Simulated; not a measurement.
Ti3Sn:

```
CELL_PARAMETERS angstrom
0.00000 3.30520 3.30520
3.30520 0.00000 3.30520
3.30520 3.30520 0.00000
ATOMIC_POSITIONS crystal
Sn 0.50000 0.50000 0.50000
Ti 0.00000 0.00000 0.00000
Ti 0.25000 0.25000 0.25000
Ti 0.75000 0.75000 0.75000
```

Measurements of this composition are mostly on another form, of space group No. 194.

| Item | Value |
| --- | --- |
| Program | unnamed code |
| Task | single point |
| Functional | PBEsol |
| Potentials or basis | all-electron LAPW, scalar-relativistic |
| Cutoff | 232 eV (chosen from the basis error) |
| Basis error allowed | 0.001 eV/atom |
| k mesh | 7 × 7 × 7 |
| Occupations | fermi-dirac, width 0.05 eV |
| Spin | no spin polarisation |

On this cell: pressure -5.2 GPa; largest force zero by symmetry; band gap on the k mesh none (metal or under the smearing width).

The same run follows on a disturbed copy (atoms moved at random, drawn with an rms of 0.05 Å):

```xyz
4
Lattice="0.0000 3.3052 3.3052 3.3052 0.0000 3.3052 3.3052 3.3052 0.0000" Properties=species:S:1:pos:R:3 pbc="T T T"
Sn    3.2564    3.2591    3.2893
Ti    0.0287    0.0258    0.0197
Ti    1.6122    1.6619    1.7088
Ti    4.9200    4.9660    4.9652
```

Q: What changes?

A: The energy (extrapolated to zero smearing) moves by +8.5 meV/atom; pressure -5.0 GPa; largest force 0.621 eV/Å; band gap on the k mesh none (metal or under the smearing width).

Forces on the atoms (eV/Å):
```
Sn   0.112  0.464  0.397
Ti  -0.251 -0.062  0.046
Ti   0.047 -0.213 -0.338
Ti   0.092 -0.190 -0.105
```

Stress tensor (GPa, compression positive):
```
-4.96  0.71  0.02
 0.71 -4.94  0.09
 0.02  0.09 -5.02
```

Timing: of two timed runs behind this (PBEsol single point; inputs of 4 atoms), the shorter took 15 s of wall time and the longer 2.6 min, on 2 threads of Intel Xeon Platinum 8175M (Skylake/Cascade Lake). Launch command: `dft run input.yaml --threads 2 --pin off --max-ram 8192MiB --backend cpu --events-out ev --progress --plain --runs-dir out`. The hosts were shared, and the program was a development build.
